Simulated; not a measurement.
## How far is PAW off for AgO?

```xyz
2
Lattice="0.0000 2.4080 2.4080 2.4080 0.0000 2.4080 2.4080 2.4080 0.0000" Properties=species:S:1:pos:R:3 pbc="T T T"
Ag    0.0000    0.0000    0.0000
O     3.6120    3.6120    3.6120
```

Atom numbers follow the list: Ag1, O2.

The geometry is COD entry 7109246, unchecked; take it as a test cell.

Methods: DFT, PBEsol, PAW with the program's default frozen-core files, scalar-relativistic; DFT, PBEsol, all-electron PAW with datasets made for the crystal, scalar-relativistic; DFT, PBEsol, all-electron LAPW, scalar-relativistic.

For PAW: a Γ-centred 9×9×9 k mesh, Fermi–Dirac smearing of 0.02 eV, cutoff 420 eV, no spin polarisation; the PAW files were made with PBE, and the program remakes their frozen cores for this functional. The crystal-made all-electron datasets (AE datasets) take a cutoff of 460 eV at this cell. LAPW targets a basis error of 0.5 meV/atom. The runs share mesh, smearing and spin set-up. Plane-wave (PAW) pressures include the program's estimate of the Pulay term.

Stress and pressure are positive in compression.

Levels count from the Fermi level.

| quantity | PAW | AE datasets | LAPW |
| --- | --- | --- | --- |
| pressure (GPa) | 10.92 | 10.97 | 10.97 |
| highest filled level at L (eV) | -0.030 | -0.030 | -0.030 |
| lowest empty level at L (eV) | 5.428 | 5.426 | 5.426 |
| highest filled level at Γ (eV) | -3.243 | -3.245 | -3.245 |
| lowest empty level at Γ (eV) | 0.173 | 0.174 | 0.174 |
| highest filled level at U (eV) | -0.820 | -0.819 | -0.819 |
| lowest empty level at U (eV) | 7.175 | 7.174 | 7.174 |

PAW's pressure differs from the LAPW value by -0.05 GPa.

Cost: 3 timed runs behind this (inputs of 2 atoms) needed 11 to 16 s of wall time each, on one thread of Intel Xeon 6975P-C (Granite Rapids). Launch command: `dft run input.yaml --threads 1 --pin off --max-ram 3072MiB --backend cpu --events-out ev --progress --plain --runs-dir out`. The hosts were shared, so the times are rough. The program was a development build.
